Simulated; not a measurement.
Ti₂Pd: how the free axis answers a strain

Ti₂Pd, I4/mmm, a = 3.122 Å, c = 9.971 Å. The structure is a COD entry; whether it is the stable form wasn't checked. The program: PBE, PAW, 420 eV, Γ-centred 12×12×4 mesh on 6 atoms, Gaussian smearing 0.10 eV; no spin polarisation. Series: biaxial strain in the a-b plane, c and atoms relaxed; x is the strain in per cent. y is the change of c in per cent of 9.971 Å.

```tsv
x (%)	y (%)
-3.0	?
-2.0	3.31
-1.0	1.58
0.0	0.00
1.0	-1.29
2.0	-2.45
```

Problem. Fit y = c1 x + c2 x² to the other rows, say what c1 measures, and predict the missing y.

Solution. Least squares on the rows shown. y = −1.439 x + 0.1097 x². With no stress along c, c1 = −2C13/C33 = -1.439. At −2 the volume would not change at all; a value this near to it means that the crystal resists a change of volume much more than one of shape. At x = -3.0 the fit asked for gives 5.30 %. The run gave 5.44 %, so the fit is 0.14 % too low, 1.8 % of the span of the series, against an rms of 0.03 % on the fitted rows. The row lies outside the fitted range. With a term in x³ added, a fit to the same known rows predicts 5.33 %, which recovers part of the miss; the known rows don't hold the rest.

Wall time of the runs with 6 atoms in the input, where recorded: PBE single point, 18 s; PBE cell relaxation (5 runs), 86 s to 1.9 min each. They ran on one thread (processor not recorded). This isn't a like-for-like benchmark. The program was a development build.
